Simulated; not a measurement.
Runs of the program on TePt. It takes space group R-3m (No. 166, trigonal). Conventional cell: a = 3.963 Å, b = 3.963 Å, c = 19.983 Å, α = 90.00°, β = 90.00°, γ = 120.00°. Pt (site symmetry 3m) is surrounded by 3 Te at 2.59 Å and 3 Pt at 2.72 Å. Around Te (site symmetry 3m) lie 3 Pt at 2.59 Å.

| task | level | cell | cutoff (eV) | basis error allowed | gap on the mesh (eV) | pressure (GPa) | largest force (eV/Å) |
| --- | --- | --- | --- | --- | --- | --- | --- |
| single point | PBEsol | as given | 311 | 0.001 eV/atom | none | -0.3 | 0.19 |
| band structure | r2SCAN | as given | 288 | 0.002 eV/atom | - | 2.6 | 0.12 |
| single point | PBEsol | atoms moved at random, drawn with an rms of 0.05 Å | 333 | 0.001 eV/atom | none | 0.6 | 0.94 |
| band structure | LDA | as given | 288 | 0.002 eV/atom | - | -2.8 | (a) |
| band structure | PBEsol | as given | 288 | 0.002 eV/atom | - | -0.3 | 0.19 |

Alike in all rows: potentials or basis all-electron LAPW, scalar-relativistic; no spin polarisation; k mesh 8 × 8 × 8; smearing fermi-dirac 0.05 eV.

Fill in the values left out.

(a) 0.21.

Caveats: spin-orbit coupling is left out, which moves the levels of the heavy elements (some runs).

A k mesh can miss the band edges, and the runs leave out spin-orbit coupling on Pt, Te.

A gap of «none» marks a metal or a gap under the smearing width.

Wall times with 4 atoms in the input: PBEsol band structure, 48 s; r2SCAN band structure, 58 s; LDA band structure, 61 s; PBEsol single point (2 runs), 55 s to 6.5 min each. They ran on 2 threads of AMD EPYC 7R13 (Zen 3) or Intel Xeon Platinum 8375C (Ice Lake). This isn't a like-for-like benchmark. The hosts were shared, so the times are rough. The program was a development build.
